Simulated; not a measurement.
**MgO: input and output of an SCF run**

We look at MgO: an experimental structure (space group Fm-3m), with 2 atoms per cell. Source: COD entry 9006760, which need not be the ambient phase.

All numbers below come from DFT, PBE, PAW, plane waves, scalar-relativistic.

The input:

```yaml
crystal:
  lattice:
    - [0.0, 2.141, 2.141]
    - [2.141, 0.0, 2.141]
    - [2.141, 2.141, 0.0]
  atoms:
    - { symbol: Mg, position: [0.0, 0.0, 0.0] }
    - { symbol: O, position: [0.5, 0.5, 0.5] }
hamiltonian:
  xc: pbe
  pseudopotentials: { kind: paw }
basis:
  ecutwfc: 420
kpoints:
  mp_grid: { grid: [8, 8, 8] }
scf:
  occupations: { method: fermi_dirac, width: 1.2 }
  lower_state_search: "off"
  max_iter: 80
output:
  forces: true
  stress: true
```

Command:
```sh
dft run input.yaml --threads 2 --pin off --max-ram 5120MiB --backend cpu --events-out ev --progress --plain --runs-dir out
```

Output (shortened):

```
band count auto-derived: 16 (N_el = 16.0; filled up to band 8; 12 by the electrons, moments and atoms)
Pseudopotentials: kind: paw
Pseudopotential: Mg, paw, valence charge 10, recommended cutoff 420 eV (normal), Mg.paw
Pseudopotential: O, paw, valence charge 6, recommended cutoff 420 eV (normal), O.paw
Functional definition: PBE
Crystal: 2 atoms, lattice volume = 19.628 Å³
Basis set: ecut = 420 eV, 387 PW (Γ), exchange–correlation on 48×48×48 points (8 copies of the dense FFT grid, shifted against one another)
Bands: 16, of which v1, the nominal top of the filled ones, is band 8 counted from 1 (7 counted from 0)
Symmetry: 48 space group operations
Space group: Fm-3m (ITA 225), of the structure as read, at distance tolerance 2.7e-5 Å
k-points: 29 of 512
Non-local potential: Mg, projectors of the file, l = 0: 3, l = 1: 2, l = 2: 1
Non-local potential: O, projectors of the file, l = 0: 2, l = 1: 2, l = 2: 1
Initial density: superposition of atomic densities (neutral atoms: chi_scale 0, normalization atom), corrected by the library's trained network
Initial wavefunctions: pseudopotential atomic-orbital guess
Functional: x = pbe(κ = 0.804, μ = 0.2195149727645171), c = pbe(β = 0.06672455060314922)
SCF iter   1: F=—  HF=-2494.306443 eV  |F-HF|=—  |Δ(HF+E_count)|=         —  Δρ=4.15e-3  dr2=4.12e-3  ethr=1.77e-3  ⟨swp⟩=4.6  Hψ=2129  notcnv=0
preconditioner: auto → none  [insulator: Δε(μ)=4.281 eV  Ē_g=23.353 eV  σ=1.200 eV  W_gap=0.53  n_scr=8 (ndim 8)  ℏωp=23.7 eV  f_vac=0.000  D(μ)=0.11/eV (n_scr^D=0)  ε∞_Penn≈2.0]
SCF iter   2: F=—  HF=-2494.305959 eV  |F-HF|=—  |Δ(HF+E_count)|=   4.83e-4  Δρ=2.54e-3  dr2=1.54e-3  ethr=2.57e-5  ⟨swp⟩=1.6  Hψ=732  notcnv=0
SCF iter   3: F=—  HF=-2494.305852 eV  |F-HF|=—  |Δ(HF+E_count)|=   1.07e-4  Δρ=1.14e-3  dr2=1.73e-4  ethr=9.61e-6  ⟨swp⟩=2.0  Hψ=550  notcnv=0
SCF iter   4: F=—  HF=-2494.305804 eV  |F-HF|=—  |Δ(HF+E_count)|=   4.77e-5  Δρ=4.39e-4  dr2=2.37e-5  ethr=1.08e-6  ⟨swp⟩=1.4  Hψ=501  notcnv=0
SCF iter   5: F=—  HF=-2494.305785 eV  |F-HF|=—  |Δ(HF+E_count)|=   1.94e-5  Δρ=7.15e-5  dr2=8.51e-7  ethr=1.48e-7  ⟨swp⟩=2.1  Hψ=545  notcnv=0
SCF iter   6: F=-2494.305785 eV  HF=-2494.305785 eV  |F-HF|=1.07e-8  |Δ(HF+E_count)|=   2.22e-7  Δρ=8.86e-6  dr2=1.46e-8  ethr=6.25e-10  ⟨swp⟩=3.0  Hψ=1441  notcnv=0
SCF 1 converged in 6 iterations: F = -2494.305785 eV  dr2 = 1.46e-8
  greatest PAW one-centre occupation: 1.000 electrons in one spin orbital (limit 2), on the Mg atom at site 0 (counted from 0), in its partial waves of l = 0
SCF converged after 6 iterations
Free energy (F): -2494.305785 eV
Harris-Foulkes:  -2494.305785 eV  (|F-HF|=1.07e-8)
Internal energy: -2493.548969 eV  (E = F + TS)
E sigma→0 (E₀):  -2493.927377 eV
Entropy (-TS):   -0.756816 eV (-378.408 meV/atom)
Fermi energy:    11.413408 eV
--- Per-component energies (eV) ---
  E_band       = -302.355723
  E_kinetic    = 254.742673
  E_local      = -1633.084779  (includes V_loc(G=0)·N_el)
  E_nonlocal   = 142.916759
  E_hartree    = 565.116540
  E_xc         = -104.826313
  E_vxc        = -134.302066  (∫ρ·V_xc dr)
  E_paw        = -450.108833  (= ΣΔE_a)
  E_vpaw       = -62.865324  (= ΣTr[D̂ρ^β])
  E_aug_tail   = 0.002420  (compensation charges beyond the density's cutoff)
  E_ewald      = -1268.307437
  E_smearing   = -0.756816  (= −TS)
  E_closure    = -0.000000  (closes the sum)
  Σ components = -2494.305785   (vs F -2494.305785, Δ=0.00e0)
--- Forces (eV/Å), atoms counted from 1 ---
  atom   1  Mg    -0.00000000     0.00000000    -0.00000000
  atom   2  O      0.00000000     0.00000000     0.00000000
  max |Σ_I F_I| component: 1.09e-29 eV/Å
--- Stress (GPa, compression-positive) ---
        2.550269      -0.000000      -0.000000
        0.000000       2.550269      -0.000000
        0.000000      -0.000000       2.550269
  P = ⅓ Tr σ = 2.5503 GPa (25.503 kbar)
```

Gaps of semilocal functionals run low against measured ones.

One setting is poor on purpose (Fermi–Dirac smearing, width 1.2 eV), so the numbers aren't properties of the material.

The run took 0.42 s on 2 threads of Arm Neoverse V2 (shared host), peak memory 0.25 GiB.
